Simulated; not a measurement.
## ScAl2: a faulty run and its cure

Intended: ScAl2, r2SCAN, plane waves and PAW. The input:

```yaml
crystal:
  lattice:
    - [0.0, 3.7776526849, 3.7776526849]
    - [3.7776526849, 0.0, 3.7776526849]
    - [3.7776526849, 3.7776526849, 0.0]
  atoms:
    - { symbol: Sc, position: [0.5, 0.5, 0.5] }
    - { symbol: Sc, position: [0.75, 0.75, 0.75] }
    - { symbol: Al, position: [0.125, 0.125, 0.125] }
    - { symbol: Al, position: [0.625, 0.125, 0.125] }
    - { symbol: Al, position: [0.125, 0.625, 0.125] }
    - { symbol: Al, position: [0.125, 0.125, 0.625] }
basis:
  ecutwfc: 500
kpoints:
  mp_grid: { grid: [8, 8, 8] }
hamiltonian:
  xc: r2scan
scf:
  occupations: { method: fixed }
output:
  forces: true
  stress: true
  eigenvalues: true
```

Command:

```bash
dft run input.yaml --threads 1 --pin off --max-ram 2560MiB --backend cpu --events-out ev --progress --plain --runs-dir out
```

From the log (HF is the Harris–Foulkes energy, dr2 the density residual in eV):

```text
Pseudopotential: Sc, paw, valence charge 11, recommended cutoff 500 eV (meta_gga)
Pseudopotential: Al, paw, valence charge 3, recommended cutoff 500 eV (meta_gga)
Crystal: 6 atoms, lattice volume = 107.819 Å³
Basis set: ecut = 500 eV, 2733 PW (Γ), exchange–correlation on 160×160×160 points (64 copies of the dense FFT grid, shifted against one another)
Bands: 23, of which v1, the nominal top of the filled ones, is band 17 counted from 1 (16 counted from 0)
Symmetry: 48 space group operations
Space group: Fd-3m (ITA 227), of the structure as read, at distance tolerance 4.8e-5 Å
k-points: 29 of 512
PAW frozen core: Sc, regenerated for the run's functional (the file was generated under x = pbe(κ = 0.804, μ = 0.2195), c = pbe(β = 0.0667))
PAW frozen core: Al, regenerated for the run's functional (the file was generated under x = pbe(κ = 0.804, μ = 0.2195), c = pbe(β = 0.0667))
Initial density: superposition of atomic densities, corrected by the library's trained network
SCF iter   1: HF=-6445.662144 eV  Δρ=8.12e-3  dr2=9.14e-2  dr2_τ=3.13e-2
SCF iter   2: HF=-6445.747029 eV  Δρ=5.59e-3  dr2=8.64e-2  dr2_τ=4.01e-3
SCF iter   3: HF=-6445.729556 eV  Δρ=2.12e-3  dr2=3.71e-3  dr2_τ=9.43e-5
SCF iter   4: HF=-6445.729353 eV  Δρ=4.16e-4  dr2=1.10e-4  dr2_τ=2.61e-5
SCF iter   5: HF=-6445.729380 eV  Δρ=1.13e-4  dr2=7.30e-6  dr2_τ=6.43e-7
SCF iter   6: HF=-6445.729385 eV  Δρ=1.25e-5  dr2=1.32e-7  dr2_τ=1.72e-8
SCF iter   7: F=-6445.729385 eV  HF=-6445.729385 eV  Δρ=2.28e-6  dr2=1.34e-8  dr2_τ=4.41e-10
WARN: a fill by count may have filled part of one level: at k-index 27 the highest filled band, 9.651368 eV, and the lowest empty band, 9.651368 eV, stand 0.000e0 eV apart, within the solve's uncertainty, 3.162e-4 eV. If they are one level, whatever splits it, however little, can move the result …
SCF 1 converged in 7 iterations: F = -6445.729385 eV  dr2 = 1.34e-8
SCF converged after 7 iterations
Free energy (F): -6445.729385 eV
E sigma→0 (E₀):  -6445.729385 eV
Fermi energy:    9.887994 eV
--- Forces (eV/Å), atoms counted from 1 ---
  atom   1  Sc    -0.00000000    -0.00000000    -0.00000000
  atom   2  Sc    -0.00000000     0.00000000    -0.00000000
  atom   3  Al    -0.00000000     0.00000000     0.00000000
  atom   4  Al    -0.00000000    -0.00000000    -0.00000000
  atom   5  Al    -0.00000000     0.00000000     0.00000000
  atom   6  Al    -0.00000000     0.00000000    -0.00000000
--- Stress (GPa, compression-positive) ---
        0.035492      -0.000000       0.000000
        0.000000       0.035492      -0.000000
        0.000000      -0.000000       0.035492
  P = ⅓ Tr σ = 0.0355 GPa (0.355 kbar)
```

**Question.** What is the cause?
A. A key that the program doesn't know
B. Fixed occupations on a metal
C. One k-point for a metal
D. Spin-orbit coupling without non-collinear spin
E. Too few SCF iterations allowed

**Answer.** B. Bands cross the Fermi level, so no fixed count of filled bands holds at every k-point. The cure is a smearing.

Fix:

```diff
 scf:
-  occupations: { method: fixed }
+  occupations: { method: gaussian, width: 0.1 }
```

With the mended input the run converges and gives a pressure of 0.03 GPa, no gap. The faulty run's energy lay 51.5 meV per atom higher. The faulty run also carried warnings: band overlap at count; metallic iterate.

The mended run took 22 s on 1 thread of Intel(R) Xeon(R) Processor @ 2.50GHz (Skylake/Cascade Lake) (shared host), peak memory 0.68 GiB.